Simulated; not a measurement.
SnAs:

```
CELL_PARAMETERS angstrom
0.00000 2.84050 2.84050
2.84050 0.00000 2.84050
2.84050 2.84050 0.00000
ATOMIC_POSITIONS crystal
Sn 0.00000 0.00000 0.00000
As 0.50000 0.50000 0.50000
```

* Program: an electronic-structure code
* Task: relaxation of cell and atoms
* Functional: PBEsol
* Dispersion: D3(BJ)
* Potentials or basis: all-electron LAPW, scalar-relativistic
* Basis error allowed: 0.001 eV/atom
* k mesh: 8 × 8 × 8
* Occupations: fermi-dirac, width 0.05 eV
* Spin: no spin polarisation

At the start: volume 22.92 Å³/atom.

Problem. How do energy, volume and symmetry change on relaxing?

Solution. Over 5 steps the energy falls by 2.2 meV/atom and the volume is 22.46 Å³/atom (-2.0 %); space group Fm-3m (No. 225, to 0.05 Å).

Step by step:
```csv
step,energy change (eV),largest force (eV/Å),volume (Å³)
1,0.0000,0.0000,45.84
2,-0.0002,0.0000,44.04
3,-0.0045,0.0000,44.95
4,-0.0045,0.0000,44.91
5,-0.0045,0.0000,44.91
```

Final structure:
```yaml
crystal:
  lattice:
    - [0.00000, 2.82127, 2.82127]
    - [2.82127, 0.00000, 2.82127]
    - [2.82127, 2.82127, 0.00000]
  atoms:
    - { symbol: Sn, position: [0.00000, 0.00000, 0.00000] }
    - { symbol: As, position: [0.50000, 0.50000, 0.50000] }
```

The PBEsol+D3(BJ) cell relaxation behind this (2 atoms in its input) took 22 s (wall time) on one thread of AMD EPYC 7R43 (Zen 3), with a peak memory of 0.35 GiB. Command: `dft run input.yaml --threads 1 --pin off --max-ram 3072MiB --backend cpu --events-out ev --progress --plain --runs-dir out`. The host was shared with other jobs. The program was a development build.
